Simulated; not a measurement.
## Two inputs for Y₂Zr₂O₇

Cell: a Materials Project structure (computed, not necessarily an observed phase), atoms as given.

```cif
data_Y2Zr2O7
_symmetry_space_group_name_H-M 'Fd-3m:1'
_symmetry_Int_Tables_number 227
_cell_length_a 10.6082
_cell_length_b 10.6082
_cell_length_c 10.6082
_cell_angle_alpha 90.000
_cell_angle_beta 90.000
_cell_angle_gamma 90.000
loop_
_atom_site_label
_atom_site_type_symbol
_atom_site_symmetry_multiplicity
_atom_site_Wyckoff_symbol
_atom_site_fract_x
_atom_site_fract_y
_atom_site_fract_z
Y Y 16 d 0.1250 0.1250 0.6250
Zr Zr 16 c 0.3750 0.6250 0.8750
O9 O 48 f 0.7500 0.7500 0.0344
O19 O 8 b 0.0000 0.0000 0.5000
```

One atom of each set is listed; the run and its k-mesh use a cell of 22 atoms with edges of 7.50, 7.50, 7.50 Å.

Reference run. Computed with an electronic-structure code: DFT, PBE, plane waves and PAW, scalar-relativistic, 420 eV cutoff, Γ-centred 4×4×4 k-points, Fermi–Dirac smearing 0.02 eV.

Problem. The input is changed as follows: `scf.lower_state_search`: not typed → standard; `kpoints.mp_grid.grid`: [4, 4, 4] → [2, 2, 2]. What happens to V_zz (10²¹ V/m²) and η?

Solution. 

| site | V_zz reference | η reference | V_zz changed | η changed |
| --- | --- | --- | --- | --- |
| Y | -9.19 | 0.00 | -9.16 | 0.00 |
| Zr | 16.27 | 0.00 | 16.32 | 0.00 |
| O9 | 2.74 | 0.78 | 2.75 | 0.79 |

The largest change of V_zz is on Zr, from 16.27 to 16.32. Sites without a gradient aren't listed. SCF iterations: 8 and 8. In the changed run the k-mesh is coarser than the standard one, yet the gradients stay close to the reference.

On the reference run: Without spin–orbit coupling (the program notes it for Y and Zr) the gradients can shift by some per cent, and by up to a factor of two, as the program warns.

Cost: of two timed runs behind this (inputs of 22 atoms), the shorter took 14 s of wall time and the longer 47 s, on one thread of Arm Neoverse V1. Launch command: `dft run input.yaml --threads 1 --pin off --max-ram 2560MiB --backend cpu --events-out ev --progress --plain --runs-dir out`. The hosts were shared, and the program was a development build.
